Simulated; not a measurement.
The calculation used DFT PBE, scalar-relativistic, plane waves, PAW. All cells share a 420 eV cutoff and Γ-centred k meshes spaced about 0.3 Å⁻¹ or finer (0.25 for metals, 2π included). No spin polarisation.

These are static total energies at zero pressure.

Two relaxed structures of NbH₂:

1.

```
CELL_PARAMETERS angstrom
0.00000 2.27998 2.27998
2.27998 0.00000 2.27998
2.27998 2.27998 0.00000
ATOMIC_POSITIONS crystal
Nb 0.00000 0.00000 0.00000
H 0.25000 0.25000 0.25000
H 0.75000 0.75000 0.75000
```

2.

```
CELL_PARAMETERS angstrom
4.06695 0.00000 0.00000
0.00000 4.06695 0.00000
0.00000 0.00000 3.19311
ATOMIC_POSITIONS crystal
Nb 0.00000 0.00000 0.00000
Nb 0.50000 0.50000 0.50000
H 0.32678 0.32678 0.00000
H 0.17322 0.82678 0.50000
H 0.67322 0.67322 0.00000
H 0.82678 0.17322 0.50000
```

Question: Which is lower in energy, and by how much?

Answer: Cell 1 is lower, by 251 meV/atom. Cell 1 has the fluorite type, space group Fm-3m (No. 225), 7.9 Å³/atom and no gap on its mesh; cell 2 has the rutile type, space group P4_2/mnm (No. 136), 8.8 Å³/atom and no gap. Counting H atoms around Nb (those within 1.25 times the shortest such distance or 1.15 times the sum of covalent radii, 1.27 where that leaves under three), cell 1 has Nb 8 and cell 2 has Nb 6. The denser one is the lower, and pressure would at first widen the difference. Both come from trial cells of a structure search. Cell 1 has the structure into which a cell as deposited in COD relaxes.

With hydrogen, zero-point motion can shift such differences by 10 meV/atom or more. Trial moments fell under 0.15 μB along the way in Fm-3m and P4_2/mnm; another start might hold them. With atoms moved at random, cell 1 came back. Cell 2 had no clear such test and can be a saddle point.

Wall times, where recorded: PBE single point (2 runs, 3 to 6 atoms), 1.2 to 4.7 s each on one thread; PBE cell relaxation (4 runs, 3 to 6 atoms), 6 to 20 s each on one thread; PBE phonon run, 4 min on 3 threads. They ran on AMD EPYC 7R43 (Zen 3). Launch command of the longest: `dft run input.yaml --threads 3 --pin off --max-ram 7680MiB --backend cpu --events-out ev --progress --plain --runs-dir out`. This isn't a like-for-like benchmark. The hosts were shared, and the program was a development build.
